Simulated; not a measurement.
**All-electron card of YbSb**

```
Yb Sb
1.0
     0.00000    2.96100    2.96100
     2.96100    0.00000    2.96100
     2.96100    2.96100    0.00000
Yb Sb
1 1
Direct
  0.00000 0.00000 0.00000
  0.50000 0.50000 0.50000
```

Atoms are numbered in the order listed.

The cell comes from COD entry 9008773, which wasn't checked; take it as a given geometry.

Where the f shell is localised, expect the real compound to differ from this run without U.

No spin–orbit coupling, which matters for the heavy atoms here.

All numbers are computed: DFT, PBE, all-electron LAPW, scalar-relativistic; DFT, PBE, PAW with the program's default frozen-core files, scalar-relativistic.

For LAPW: a Γ-centred 10×10×10 k mesh, Fermi–Dirac smearing of 0.08 eV, basis error target 1 meV/atom, no spin polarisation. PAW takes a cutoff of 420 eV at this cell. The runs share mesh, smearing and spin set-up. Values come from LAPW unless marked.

- Density of states at the Fermi level (0.2 eV bin): 2.52 states/eV per cell
- Volume per atom: 25.96 Å³

Q: Predict this quantity. Bader charges (from the PAW run).

A: Yb1 +1.31, Sb2 -1.31 e.

Q: Predict this quantity. Pressure at this cell.

A: 9.44 GPa.

Q: Give the computed value. Band gap.

A: none: with an odd electron count and no spin polarisation the bands can't all be full, a metal in this set-up (spin order or a larger cell could open a gap).

Q: Löwdin charges (with 0.04 e of the cell spilling out of the atomic basis, so their sizes and signs hang on that basis): what does the calculation give?

A: Yb1 -0.19, Sb2 0.22 e.

Timing: of two timed runs behind this (inputs of 2 atoms), the shorter needed 14 s of wall time and the longer 47 s, on one thread (processor not recorded). The program was a development build.
